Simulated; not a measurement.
# CdHg2: what symmetry allows forces and stress to be

```yaml
crystal:
  lattice:
    - [-1.92488, 2.10457, 4.47642]
    - [2.10457, -1.92488, 4.47642]
    - [1.86970, 1.86970, -4.39430]
  atoms:
    - { symbol: Cd, position: [0.00052, 0.99948, 0.00000] }
    - { symbol: Hg, position: [0.32774, 0.32826, 0.99743] }
    - { symbol: Hg, position: [0.67174, 0.67226, 0.00257] }
```

The calculation used DFT PBE, scalar-relativistic, plane waves, PAW.

Cutoff 420 eV; k points 10×10×14 on the computed 3-atom cell (Γ-centred); Gaussian smearing, width 0.10 eV; no spin polarisation.

This distorted cell has space group C2, with 2 operations.

Q: Without a calculation: in which directions can each atom feel a force?

A: A force must be left unchanged by every operation that keeps its atom in place, so it lies in the space that those operations leave fixed. Atoms that the group maps onto each other feel forces of one size.
| atom | site symmetry | operations at the site | equivalent to atom | allowed force (Cartesian) |
| --- | --- | --- | --- | --- |
| Cd1 | 2 | 2 | 1 | along (0.71, -0.71, 0.00) |
| Hg2 | 1 | 1 | 2 | any direction |
| Hg3 | 1 | 1 | 2 | any direction |

That leaves 4 independent force components of 9, tied by 1 condition that the forces sum to zero, so 3 remain. A relaxation in this cell that keeps the symmetry moves the atoms in these directions alone.

Q: And the stress tensor?

A: It must be invariant under the point group, which leaves 4 independent components: xx = yy, yz = xz.

Q: Do the computed values obey this?

A: Yes. Forces (eV/Å):
```
Cd1  0.002 -0.002  0.000
Hg2 -0.009 -0.006  0.227
Hg3  0.006  0.009 -0.227
```

Stress (GPa, compression positive, xx yy zz yz xz xy): 2.37 2.37 2.44 -0.26 -0.26 0.33. The program imposes the same operations on density, forces and stress, so this confirms the analysis and is no independent test of the calculation.

Spin–orbit coupling is left out, which can shift energies with elements as heavy as these.

The PBE single point behind this (3 atoms in its input) took 37 s of wall time on one thread (processor not recorded). The program was a development build.
